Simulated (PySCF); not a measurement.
# NbB2 (P6/mmm) in PySCF: density of states with PBEsol

Aim: the density of states of NbB2 with PBEsol.

Program: PySCF 2.14.0. These are calculated values, not measurements. Logs are shortened: lines on timing, memory, paths and dates and some standing lists are left out, and cuts for length are marked.

## 1. Starting point

It takes space group P6/mmm (No. 191, hexagonal). Conventional cell: a = 3.086 Å, b = 3.086 Å, c = 3.306 Å, α = 90.00°, β = 90.00°, γ = 120.00°. Nb (site symmetry 6/mmm) has 12 B at 2.43 Å as nearest neighbours. B (site symmetry -6m2) has 3 B at 1.78 Å as nearest neighbours.

## 2. Density of states, PBEsol

File run.py:

```python
import json
import numpy as np
from pyscf.pbc import gto, scf, dft, df

cell = gto.Cell()
cell.a = '''
  3.0860000000    0.0000000000    0.0000000000
 -1.5430000000    2.6725543961    0.0000000000
  0.0000000000    0.0000000000    3.3060000000'''
cell.atom = '''
Nb   0.0000000000    0.0000000000    0.0000000000
B    1.5430000002    0.8908514653    1.6530000000
B   -0.0000000002    1.7817029308    1.6530000000'''
cell.unit = 'A'
cell.basis = {'B': 'DZVP-MOLOPT-SR-GTH-q3', 'Nb': 'DZVP-MOLOPT-SR-GTH-q13'}
cell.pseudo = {'B': 'GTH-PBE-q3', 'Nb': 'GTH-PBE-q13'}
cell.ke_cutoff = 103  # hartree
cell.exp_to_discard = 0.02
cell.precision = 1e-08
cell.space_group_symmetry = True
cell.symmorphic = False
cell.max_memory = 5880  # MB
cell.verbose = 4
cell.build()

res = {}
kpts = cell.make_kpts([10, 10, 8], space_group_symmetry=True, time_reversal_symmetry=True)
cell.space_group_symmetry = False  # the mesh holds the operations; no search on the supercells of the integral code
mf = dft.KRKS(cell, kpts, xc='pbesol')
mf = mf.multigrid_numint()
mf = mf.smearing(sigma=0.00183747, method='fermi')  # hartree
mf.conv_tol = 1e-07
mf.max_cycle = 60

mf.kernel()
res.update(converged=bool(mf.converged), e_tot=mf.e_tot, nelec=cell.nelectron, nao=cell.nao, mesh=list(map(int, cell.mesh)), a=cell.lattice_vectors().tolist(), coords=cell.atom_coords().tolist(),
           mo_energy=[np.real(x).tolist() for x in mf.mo_energy], mo_occ=[np.real(x).tolist() for x in mf.mo_occ])
res.update(e_free=mf.e_free, e_zero=mf.e_zero)
res.update(kpts=kpts.kpts_scaled_ibz.tolist(), weights=kpts.weights_ibz.tolist())
res['parts'] = {k: float(np.real(v)) for k, v in mf.scf_summary.items() if np.isscalar(v)}
json.dump(res, open('results.json', 'w'))
if not mf.converged:
    raise SystemExit('SCF not converged')

print('levels (eV)')
for i, kp in enumerate(res['kpts'][:40]):
    print('k %7.4f %7.4f %7.4f  ' % tuple(kp), ' '.join('%.3f' % (x * 27.211386) for x in res['mo_energy'][i][:15]))

mf = mf.to_khf()  # unfold to the whole mesh
kpts = mf.kpts
# Mulliken populations
dm, s = np.asarray(mf.make_rdm1()), np.asarray(mf.get_ovlp())
sites = cell.aoslice_by_atom()[:, 2:]
tot = np.einsum('kij,kji->i', dm, s).real / len(kpts)
res['mulliken'] = [cell.atom_charge(i) - tot[a0:a1].sum() for i, (a0, a1) in enumerate(sites)]
print('Mulliken charges', np.round(res['mulliken'], 5))

# density of states, Gaussians of 0.15 eV
e = np.asarray(mf.mo_energy).real.reshape(1, -1) * 27.211386
ef = mf.get_fermi()
ef = np.max(ef) * 27.211386
x = np.arange(-15, 10.01, 0.1) + round(ef, 1)
dos = np.exp(-((x[:, None, None] - e) / 0.15) ** 2 / 2).sum(-1).T / (0.15 * np.sqrt(2 * np.pi) * len(kpts)) * 2
res.update(dos_e=x.tolist(), dos=dos.tolist())
for a, b in zip(x[::5], dos.T[::5]):
    print('%8.2f' % a, ' '.join('%9.4f' % y for y in b))

# density on a uniform mesh
grids = dft.gen_grid.UniformGrids(cell)
grids.mesh = [17, 17, 19]
grids.build()
ni = dft.numint.KNumInt()
rho = [ni.get_rho(cell, x, grids, kpts) for x in [dm]]
np.save('rho.npy', np.reshape(rho, (-1, *grids.mesh)))
res['done'] = True
json.dump(res, open('results.json', 'w'))
```

Potentials or basis: DZVP-MOLOPT-SR/GTH-PBE (potentials made for PBE).

Launch:

```
$ OMP_NUM_THREADS=4 python -u run.py > log
```

What it wrote:

```text
pyscf/pbc/gto/cell.py:1403: UserWarning: Electron number 19 and spin 0 are not consistent in cell

  warnings.warn('Electron number %d and spin %d are not consistent '
Discarded 0 diffused primitive functions, 0 contracted functions

PySCF version 2.14.0

[INPUT] verbose = 4
[INPUT] num. atoms = 3
[INPUT] num. electrons = 19
[INPUT] charge = 0
[INPUT] spin (= nelec alpha-beta = 2S) = 0
[INPUT] symmetry False subgroup None
[INPUT] Mole.unit = A
[INPUT] Symbol           X                Y                Z      unit          X                Y                Z       unit  Magmom
[INPUT]  1 Nb     0.000000000000   0.000000000000   0.000000000000 AA    0.000000000000   0.000000000000   0.000000000000 Bohr   0.0
[INPUT]  2 B      1.543000000200   0.890851465300   1.653000000000 AA    2.915847410582   1.683465287084   3.123717283906 Bohr   0.0
[INPUT]  3 B     -0.000000000200   1.781702930800   1.653000000000 AA   -0.000000000378   3.366930574547   3.123717283906 Bohr   0.0

nuclear repulsion = -57.307114064277
number of shells = 10
number of NR pGTOs = 184
number of NR cGTOs = 52
basis = {'B': 'DZVP-MOLOPT-SR-GTH-q3', 'Nb': 'DZVP-MOLOPT-SR-GTH-q13'}
ecp = {}
lattice vectors  a1 [5.831694820, 0.000000000, 0.000000000]
                 a2 [-2.915847410, 5.050395862, 0.000000000]
                 a3 [0.000000000, 0.000000000, 6.247434568]
dimension = 3
low_dim_ft_type = None
Cell volume = 184.002
exp_to_discard = 0.02
rcut = 35.611467091182114 (nimgs = [8 8 6])
precision = 1e-08
pseudo = {'B': 'GTH-PBE-q3', 'Nb': 'GTH-PBE-q13'}
ke_cutoff = 103
    = [29 29 31] mesh (26071 PWs)
[Cell] Point group symbol:  6/mmm
time reversal: False
k-points in IBZ                         weights
  0:  0.000000,  0.000000,  0.000000    1/800
  1:  0.000000,  0.000000,  0.500000    1/800
  2:  0.000000,  0.000000,  0.625000    2/800
  3:  0.000000,  0.000000,  0.750000    2/800
  4:  0.000000,  0.000000,  0.875000    2/800
  5:  0.500000,  0.500000,  0.000000    3/800
[... 62 lines left out ...]
 68:  0.900000,  0.900000,  0.750000    12/800
 69:  0.900000,  0.900000,  0.875000    12/800

******** <class 'pyscf.pbc.scf.smearing.SmearingKsymAdaptedKRKS'> ********
method = SmearingKsymAdaptedKRKS
initial guess = minao
damping factor = 0
level_shift factor = 0
DIIS = <class 'pyscf.scf.diis.CDIIS'>
diis_start_cycle = 1
diis_space = 8
diis_damp = 0
SCF conv_tol = 1e-07
SCF conv_tol_grad = None
SCF max_cycles = 60
direct_scf = True
direct_scf_tol = 1e-13

******** PBC SCF flags ********
N kpts (BZ) = 800
N kpts (IBZ) = 70
Exchange divergence treatment (exxdiv) = ewald
    madelung (= occupied orbital energy shift) = 0.054065962410623725
    Total energy shift due to Ewald probe charge = -1/2 * Nelec*madelung = -0.513626642901
DF object = <pyscf.pbc.df.fft.FFTDF object>
XC functionals = pbesol
small_rho_cutoff = 0
Uniform grid, mesh = [29 29 31]
Set gradient conv threshold to 0.000316228
nelec by numeric integration = 19.00000000000004
init E= -63.273721578248
    sigma = 0.00183747  Optimized mu = 0.718422997419  entropy = 0.118837032933
nelec by numeric integration = 18.999999999988564
    Total E(T) = -62.7260726271657  Free energy = -62.7262909866486  E0 = -62.7261818069072
cycle= 1 E= -62.7260726271657  delta_E= 0.548  |g|= 3.89  |ddm|= 40.3
    sigma = 0.00183747  Optimized mu = 0.649182156966  entropy = 0.125040727894
nelec by numeric integration = 18.999999999994156
    Total E(T) = -62.4401004025911  Free energy = -62.4403301611773  E0 = -62.4402152818842
cycle= 2 E= -62.4401004025911  delta_E= 0.286  |g|= 9.16  |ddm|= 25.8
    sigma = 0.00183747  Optimized mu = 0.695187064686  entropy = 0.174557666925
nelec by numeric integration = 18.999999999994348
    Total E(T) = -62.7779433334881  Free energy = -62.7782640779643  E0 = -62.7781037057262
cycle= 3 E= -62.7779433334881  delta_E= -0.338  |g|= 0.556  |ddm|= 17.7
    sigma = 0.00183747  Optimized mu = 0.694578940582  entropy = 0.197924213864
nelec by numeric integration = 18.999999999993427
    Total E(T) = -62.779123579428  Free energy = -62.7794872592332  E0 = -62.7793054193306
cycle= 4 E= -62.779123579428  delta_E= -0.00118  |g|= 0.244  |ddm|= 2.93
    sigma = 0.00183747  Optimized mu = 0.694528192713  entropy = 0.193389209902
nelec by numeric integration = 18.999999999993396
    Total E(T) = -62.779403600064  Free energy = -62.7797589469355  E0 = -62.7795812734997
cycle= 5 E= -62.779403600064  delta_E= -0.00028  |g|= 0.0121  |ddm|= 0.887
    sigma = 0.00183747  Optimized mu = 0.694561942043  entropy = 0.192921394495
nelec by numeric integration = 18.999999999993392
    Total E(T) = -62.7794051259755  Free energy = -62.7797596132502  E0 = -62.7795823696128
cycle= 6 E= -62.7794051259755  delta_E= -1.53e-06  |g|= 0.000591  |ddm|= 0.0463
    sigma = 0.00183747  Optimized mu = 0.694565546675  entropy = 0.19292868699
nelec by numeric integration = 18.999999999993385
    Total E(T) = -62.7794051149872  Free energy = -62.7797596156617  E0 = -62.7795823653244
cycle= 7 E= -62.7794051149872  delta_E= 1.1e-08  |g|= 3.31e-05  |ddm|= 0.00427
    sigma = 0.00183747  Optimized mu = 0.694565728223  entropy = 0.192925262154
nelec by numeric integration = 18.999999999993403
    Total E(T) = -62.7794051212686  Free energy = -62.77975961565  E0 = -62.7795823684593
Extra cycle  E= -62.7794051212686  delta_E= -6.28e-09  |g|= 6.73e-05  |ddm|= 0.000235
converged SCF energy = -62.7794051212686
levels (eV)
k  0.0000  0.0000  0.0000   -38.353 -13.439 -12.943 -12.943 4.511 14.517 14.544 14.544 15.716 20.213 20.213 22.136 22.136 23.241 23.241
k  0.0000  0.0000  0.5000   -38.330 -13.815 -12.911 -12.911 6.897 10.212 16.918 16.918 17.105 17.105 17.749 17.749 19.574 23.286 26.692
k  0.0000  0.0000  0.6250   -38.334 -13.762 -12.916 -12.916 6.369 10.887 16.088 16.088 17.379 17.379 18.818 18.818 18.968 23.339 26.695
k  0.0000  0.0000  0.7500   -38.342 -13.631 -12.927 -12.927 5.462 12.236 15.246 15.246 17.725 18.171 18.171 20.303 20.303 23.481 26.695
k  0.0000  0.0000  0.8750   -38.350 -13.496 -12.938 -12.938 4.767 13.636 14.721 14.721 16.496 19.353 19.353 21.591 21.591 23.656 24.497
k  0.5000  0.5000  0.0000   -38.262 -13.726 -13.303 -13.124 8.279 9.081 13.594 14.354 14.622 19.250 20.653 21.581 22.231 25.424 26.451
[... 32 lines left out ...]
k  0.8000  0.7000  0.7500   -38.251 -13.572 -13.469 -13.237 7.901 10.233 12.052 14.356 14.983 19.293 21.644 21.772 23.869 24.761 28.087
k  0.8000  0.7000  0.8750   -38.259 -13.592 -13.352 -13.253 7.904 10.321 12.030 14.224 15.819 18.131 19.954 21.915 24.066 25.574 28.028
Mulliken charges [ 0.00957 -0.00478 -0.00478]

WARN: Occupied band above Fermi level:
k=99, mo_e=[-1.406938 -0.502204 -0.489563 -0.478877  0.254866  0.44126   0.466143
  0.506011  0.572131  0.694307  0.738209  0.780213  0.824393  0.945661
  0.988216  1.0298    1.133242  1.179798  1.268881  1.359788  1.378281
  1.549499  1.583767  1.742024  1.778068  1.818873  1.850405  1.905729
  1.927824  2.011958  2.068316  2.190194  2.210566  2.283137  2.377418
  2.392213  2.538115  2.585563  2.625193  2.784028  2.862227  2.929138
  2.998882  3.089103  3.146415  3.281779  3.513307  3.990195  3.997197
  6.419621  6.440193 18.945262], mo_occ=[2.      2.      2.      2.      2.      2.      2.      2.      2.
 1.07019 0.      0.      0.      0.      0.      0.      0.      0.
 0.      0.      0.      0.      0.      0.      0.      0.      0.
 0.      0.      0.      0.      0.      0.      0.      0.      0.
 0.      0.      0.      0.      0.      0.      0.      0.      0.
 0.      0.      0.      0.      0.      0.      0.     ]

WARN: Occupied band above Fermi level:
k=101, mo_e=[-1.406938 -0.502204 -0.489563 -0.478877  0.254866  0.44126   0.466143
  0.506011  0.572131  0.694307  0.738209  0.780213  0.824393  0.945661
  0.988216  1.0298    1.133242  1.179798  1.268881  1.359788  1.378281
  1.549499  1.583767  1.742024  1.778068  1.818873  1.850405  1.905729
  1.927824  2.011958  2.068316  2.190194  2.210566  2.283137  2.377418
  2.392213  2.538115  2.585563  2.625193  2.784028  2.862227  2.929138
  2.998882  3.089103  3.146415  3.281779  3.513307  3.990195  3.997197
  6.419621  6.440193 18.945262], mo_occ=[2.      2.      2.      2.      2.      2.      2.      2.      2.
 1.07019 0.      0.      0.      0.      0.      0.      0.      0.
 0.      0.      0.      0.      0.      0.      0.      0.      0.
 0.      0.      0.      0.      0.      0.      0.      0.      0.
 0.      0.      0.      0.      0.      0.      0.      0.      0.
 0.      0.      0.      0.      0.      0.      0.     ]

WARN: Occupied band above Fermi level:
k=139, mo_e=[-1.406938 -0.502204 -0.489563 -0.478877  0.254866  0.44126   0.466143
  0.506011  0.572131  0.694307  0.738209  0.780213  0.824393  0.945661
  0.988216  1.0298    1.133242  1.179798  1.268881  1.359788  1.378281
  1.549499  1.583767  1.742024  1.778068  1.818873  1.850405  1.905729
  1.927824  2.011958  2.068316  2.190194  2.210566  2.283137  2.377418
  2.392213  2.538115  2.585563  2.625193  2.784028  2.862227  2.929138
  2.998882  3.089103  3.146415  3.281779  3.513307  3.990195  3.997197
  6.419621  6.440193 18.945262], mo_occ=[2.      2.      2.      2.      2.      2.      2.      2.      2.
 1.07019 0.      0.      0.      0.      0.      0.      0.      0.
 0.      0.      0.      0.      0.      0.      0.      0.      0.
 0.      0.      0.      0.      0.      0.      0.      0.      0.
 0.      0.      0.      0.      0.      0.      0.      0.      0.
 0.      0.      0.      0.      0.      0.      0.     ]

WARN: Occupied band above Fermi level:
k=141, mo_e=[-1.406938 -0.502204 -0.489563 -0.478877  0.254866  0.44126   0.466143
  0.506011  0.572131  0.694307  0.738209  0.780213  0.824393  0.945661
  0.988216  1.0298    1.133242  1.179798  1.268881  1.359788  1.378281
  1.549499  1.583767  1.742024  1.778068  1.818873  1.850405  1.905729
  1.927824  2.011958  2.068316  2.190194  2.210566  2.283137  2.377418
  2.392213  2.538115  2.585563  2.625193  2.784028  2.862227  2.929138
  2.998882  3.089103  3.146415  3.281779  3.513307  3.990195  3.997197
  6.419621  6.440193 18.945262], mo_occ=[2.      2.      2.      2.      2.      2.      2.      2.      2.
 1.07019 0.      0.      0.      0.      0.      0.      0.      0.
 0.      0.      0.      0.      0.      0.      0.      0.      0.
 0.      0.      0.      0.      0.      0.      0.      0.      0.
 0.      0.      0.      0.      0.      0.      0.      0.      0.
 0.      0.      0.      0.      0.      0.      0.     ]

WARN: Occupied band above Fermi level:
k=171, mo_e=[-1.406938 -0.502204 -0.489563 -0.478877  0.254866  0.44126   0.466143
  0.506011  0.572131  0.694307  0.738209  0.780213  0.824393  0.945661
  0.988216  1.0298    1.133242  1.179798  1.268881  1.359788  1.378281
  1.549499  1.583767  1.742024  1.778068  1.818873  1.850405  1.905729
  1.927824  2.011958  2.068316  2.190194  2.210566  2.283137  2.377418
  2.392213  2.538115  2.585563  2.625193  2.784028  2.862227  2.929138
  2.998882  3.089103  3.146415  3.281779  3.513307  3.990195  3.997197
  6.419621  6.440193 18.945262], mo_occ=[2.      2.      2.      2.      2.      2.      2.      2.      2.
 1.07019 0.      0.      0.      0.      0.      0.      0.      0.
 0.      0.      0.      0.      0.      0.      0.      0.      0.
 0.      0.      0.      0.      0.      0.      0.      0.      0.
 0.      0.      0.      0.      0.      0.      0.      0.      0.
 0.      0.      0.      0.      0.      0.      0.     ]
[... 286 lines left out ...]
    3.90    0.0000
    4.40    0.0100
    4.90    0.1173
    5.40    0.2120
    5.90    0.3200
    6.40    0.3805
[... 43 lines left out ...]
   28.40    1.0029
   28.90    1.7341
```

Run time: 13 min. Hardware: 4 threads of Intel Xeon at 2.50GHz (Skylake/Cascade Lake), shared host; peak memory 5.5 GiB.

Results:

```yaml
Free_energy: -1708.3243 eV
Band_gap_on_the_k_mesh: none (metal or under the smearing width)
Mulliken_charges: Nb +0.01; B -0.00 e
```

States per cell in windows of 1 eV (zero at the Fermi level; states under -8 eV left out):
```
from (eV)  total
     -8.0   0.61
     -7.0   1.16
     -6.0   1.41
     -5.0   2.10
     -4.0   1.13
     -3.0   0.39
     -2.0   0.35
     -1.0   0.78
      0.0   1.23
      1.0   1.36
      2.0   1.90
      3.0   1.26
      4.0   0.83
      5.0   1.47
      6.0   1.14
      7.0   1.27
```

Caveat: Mulliken charges move with the basis; the basis of atomic orbitals isn't converged, which shifts pressures, moduli and gaps.
